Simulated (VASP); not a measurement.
SrMg3:

```
Sr Mg
1.0
     3.48191    0.00000    0.00000
     0.00000    5.44484    0.00000
     0.00000    0.00000    6.30342
Sr Mg
1 3
Direct
  0.50000 0.00000 0.16174
  0.50000 0.50000 0.80855
  0.00000 0.50000 0.37338
  0.00000 0.00000 0.65633
```

The cell comes from a database or a generator and needn't be the stable form of this composition.

| Property | Result |
| --- | --- |
| Program | VASP 6.6.1 |
| Task | relaxation of cell and atoms |
| Functional | PBE |
| Potentials or basis | VASP PAW PBE potentials, release 64 (Sr_sv, Mg_pv) |
| Cutoff | 600 eV |
| k mesh | 6 × 4 × 3 |
| Occupations | fermi-dirac, width 0.05 eV |
| Spin | no spin polarisation |

At the start: pressure -0.1 GPa; volume 29.88 Å³/atom.

Problem. Where does the relaxation end?

Solution. Over 12 steps the energy falls by 8.1 meV/atom and the volume is 30.18 Å³/atom (+1.0 %); space group Pmm2 (No. 25, to 0.05 Å).

Step by step:
```
step  energy change (eV)  largest force (eV/Å)  pressure (GPa)  volume (Å³)
   1              0.0000                0.0879           -0.06       119.50
   2             -0.0100                0.0678            0.01       119.30
   3             -0.0236                0.1110            0.28       118.62
   4             -0.0237                0.1052            0.25       118.67
   5             -0.0262                0.1056            0.05       119.88
   6             -0.0271                0.1070           -0.16       121.12
   7             -0.0293                0.0851           -0.12       121.05
   8             -0.0318                0.0526            0.04       120.84
   9             -0.0319                0.0505            0.02       120.86
  10             -0.0324                0.0242           -0.02       121.04
  11             -0.0325                0.0133           -0.04       121.15
  12             -0.0325                0.0033            0.04       120.73
```

Final structure:
```
Sr Mg
1.0
     3.66326    0.00000    0.00000
     0.00000    5.27595    0.00000
     0.00000    0.00000    6.24671
Sr Mg
1 3
Cartesian
  1.8316 0.0000 1.0299
  1.8316 2.6380 4.9631
  0.0000 2.6380 2.3687
  0.0000 0.0000 4.1317
```

Timing: the PBE cell relaxation behind this (4 atoms in its input) needed 15 min of wall time on one MPI rank of Intel Xeon Platinum 8259CL (Skylake/Cascade Lake). The command was `mpirun -np 1 vasp_std > vasp.out`. The host was shared, so the time is rough.
